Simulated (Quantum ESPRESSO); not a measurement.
CSO, 3 atoms in the cell. Symmetry: R3m, No. 160, trigonal system. The conventional cell has a = 6.588 Å, b = 6.588 Å, c = 6.071 Å, α = 90.00°, β = 90.00°, γ = 120.00°. S (site symmetry 3m) has 1 C at 1.56 Å as nearest neighbours. Around O (site symmetry 3m) lie 1 C at 1.18 Å. Around C (site symmetry 3m) lie 1 O at 1.18 Å. The cell comes from a database or a generator and needn't be the stable form of this composition.

- Program: Quantum ESPRESSO 7.5
- Task: dielectric tensor
- Functional: BLYP
- Potentials or basis: PseudoDojo 0.4.1 SR PBE standard
- Cutoff: 1143 eV
- Density cutoff: 4572 eV
- k mesh: 6 × 6 × 6, shifted
- Occupations: fermi-dirac, width 0.05 eV
- Spin: no spin polarisation
- Mixing beta: 0.5
- Most SCF iterations: 120
- SCF threshold: 6e-10 Ry

Potentials or basis: PseudoDojo 0.4.1 SR PBE standard.

The run is started by

```console
$ OMP_NUM_THREADS=1 pw.x -in pw.in > pw.out
$ OMP_NUM_THREADS=1 pw.x -in scf2.in > scf2.out
$ OMP_NUM_THREADS=1 ph.x -in ph.in > ph.out
```

Hardware: 1 thread of Intel(R) Xeon(R) Processor @ 2.50GHz (Skylake/Cascade Lake), with other jobs on the host.

**Question.** Estimate the wall time of this run.

**Answer.** Wall time 15 min on 1 thread of Intel(R) Xeon(R) Processor @ 2.50GHz (Skylake/Cascade Lake), with other jobs on the host, peak memory 0.12 GiB. Counts: scf iterations 15, k pools 1, bands 14, k points 28, g dense 53435.
